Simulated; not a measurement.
YOF: strain energy, fitted

YOF, P4/nmm, a = 3.811 Å, c = 5.421 Å. The structure is a Materials Project entry; whether it is the stable form wasn't checked. The program: PBEsol, PAW, 420 eV, Γ-centred 6×6×4 mesh on 6 atoms, Gaussian smearing 0.02 eV; no spin polarisation. Series: strain along c alone, the other axes held, atoms relaxed; x is the strain in per cent. y is the free energy over the unstrained cell, V0 = 13.122 Å³/atom.

| x (%) | y (meV/atom) |
| --- | --- |
| -3.0 | ? |
| -2.0 | 4.26 |
| -1.0 | 1.04 |
| 0.0 | 0.00 |
| 1.0 | 1.01 |
| 2.0 | 3.99 |
| 3.0 | 8.84 |

**Question.** Fit y = c2 x² + c3 x³ to the other rows, turn c2 into a modulus, and predict the missing energy.

**Answer.** Least squares on the rows shown. y = 1.031 x² − 0.01646 x³. In eV per unit strain² c2 is 10.31; this is C33 with relaxed ions (E = ½ C33 V0 ε²): 2 × 10.31 × 160.2 / (13.122) = 252 GPa. At x = -3.0 the fit asked for gives 9.72 meV/atom. The run gave 9.70 meV/atom, so the fit is 0.02 meV/atom too high, a small miss on the scale of the series.

Timing: 14 of the runs behind this (inputs of 6 atoms) needed 5.8 to 17 s of wall time each (median 14 s), on one thread of Intel Xeon at 2.7 GHz. For example: PBEsol single point, 5.8 s; PBEsol relaxation (6 runs), 13 to 17 s each. Each time covers all that its run computed. The hosts were shared, and the program was a development build.
